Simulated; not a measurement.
A point defect in Si

Method: DFT PBE, scalar-relativistic, plane waves, PAW. Run with 420 eV cutoff, 2×2×2 k-mesh, Gaussian smearing of 0.01 eV, collinear spin in charge +1 alone.

Host crystal, relaxed:

```xyz
2
Lattice="0.0000 2.7350 2.7350 2.7350 0.0000 2.7350 2.7350 2.7350 0.0000" Properties=species:S:1:pos:R:3 pbc="T T T"
Si    4.1026    4.1026    4.1026
Si    2.7350    2.7350    2.7350
```

Supercell of 54 atoms, rows in host cell vectors: 3 0 -3; 0 0 -3; 0 3 -3. Atoms relax at the host's cell from a start displaced at random by 0.06 Å near the defect, so other minima may exist. The cell is small, so energies carry finite-size errors of tenths of an eV. The host's Kohn–Sham gap is 0.61 eV. Atoms are taken from and returned to the elements' standard states. Charged cells are corrected for image charges with the computed static dielectric tensor (mean 13.0) and aligned with the host's potential at far atoms (alignment terms reach 0.11 eV; the program doubts the alignment in some charges, where it is up to 0.11 eV). No band-filling term is added, and the Fermi level counts from the host's valence band top.

The defect is a foreign atom on a Si site at (0.750, 0.750, 0.750) of the host cell.

```json
{"charge": "+2", "E_f at the valence band top (eV)": "0.76", "over the neutral state (eV)": "-0.29", "moment (μB)": "0.00", "largest move (Å)": "0.17", "atoms near the site": "4 Si at 2.53 Å"}
{"charge": "+1", "E_f at the valence band top (eV)": "0.65", "over the neutral state (eV)": "-0.40", "moment (μB)": "0.25", "largest move (Å)": "0.18", "atoms near the site": "4 Si at 2.54 Å"}
{"charge": "0", "E_f at the valence band top (eV)": "1.05", "over the neutral state (eV)": "0.00", "moment (μB)": "0.00", "largest move (Å)": "0.18", "atoms near the site": "4 Si at 2.55 Å"}
```

Among the charges computed the stable one is +1 at the valence band top, changing to 0 at 0.40 eV. In charge +1 the cell has partly filled bands: a level of the defect may be part filled, the carrier may sit in the host's bands, or levels may cross between the k points, so transitions that involve it are doubtful. Without the alignment that the program doubts, the level (+2/+1) would lie at 0.01 eV, inside the gap, so these runs don't decide whether the defect changes charge there. Fractional moments come from partly filled bands of the small cell.

Task: Which element is it? Judge by the nearest distance in charge 0 and covalent radii.
A. Se
B. Sr
C. S
D. Be
E. Rb

Result: A. The nearest neighbour is Si at 2.55 Å, and the summed covalent radii with Si are 2.07 Å for Be, 3.31 Å for Rb, 2.16 Å for S, 2.31 Å for Se, 3.06 Å for Sr, so Se fits best. Bonds can miss such sums by a tenth of an ångström or more.

Cost: 4 runs of about 56 core-minutes in all, on Intel Xeon Platinum 8259CL (Skylake/Cascade Lake) (shared hosts).